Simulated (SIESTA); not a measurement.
The system is BaFeO3.

```
CELL_PARAMETERS angstrom
4.02000 0.00000 0.00000
0.00000 4.02000 0.00000
0.00000 0.00000 4.02000
ATOMIC_POSITIONS crystal
Ba 0.00000 0.00000 0.00000
Fe 0.50000 0.50000 0.50000
O 0.50000 0.00000 0.50000
O 0.00000 0.50000 0.50000
O 0.50000 0.50000 0.00000
```

Base run:

* Program: SIESTA 5.4.2
* Functional: PBEsol
* Potentials or basis: PseudoDojo 0.4 standard (PBEsol files)
* Basis: DZP (energy shift 0.003 Ry; two zetas on semicore shells; d shell added on Ba)
* Grid cutoff: 800 Ry
* Energy shift: 0.003 Ry
* k mesh: 5 × 5 × 5
* Occupations: fermi-dirac, width 0.05 eV
* Spin: collinear spin, ferromagnetic start
* Starting moments: [0.0, 3.0, 0.0, 0.0, 0.0] μB

Its results: band gap on the k mesh none (metal or under the smearing width); pressure -10.7 GPa; net moment 3.76 μB per cell; site moments Ba -0.00; Fe +3.19; O +0.19 μB.

**Question.** The run is repeated on the same cell with these changes: k mesh from 5 × 5 × 5 to 7 × 7 × 7. What comes out?

**Answer.** Band gap on the k mesh none (metal or under the smearing width); pressure -10.4 GPa; net moment 3.88 μB per cell; site moments Ba -0.01; Fe +3.25; O +0.21 μB.

Caveats: this set's barium file shifts pressures by up to 1 GPa against other sets; short orbitals over semicore shells can move pressures by several GPa; the basis of atomic orbitals isn't converged, which shifts pressures, moduli and gaps; a cell with one magnetic atom can't hold antiferromagnetic order, which such compounds often take; semilocal functionals often make such compounds metallic where correlation or magnetic order opens a gap, which also shifts bond lengths; spin-orbit coupling is left out, which moves the levels of the heavy elements (some runs).

Time and hardware: of two timed runs behind this (inputs of 5 atoms), the shorter took 2.8 min of wall time and the longer 4 min, on one thread of Arm Neoverse V1 or Arm Neoverse V2. Among them: PBEsol band structure, 4 min. Launch command: `siesta BaFeO3.fdf > BaFeO3.out 2>&1`. The hosts were shared with other jobs, which can slow a run.
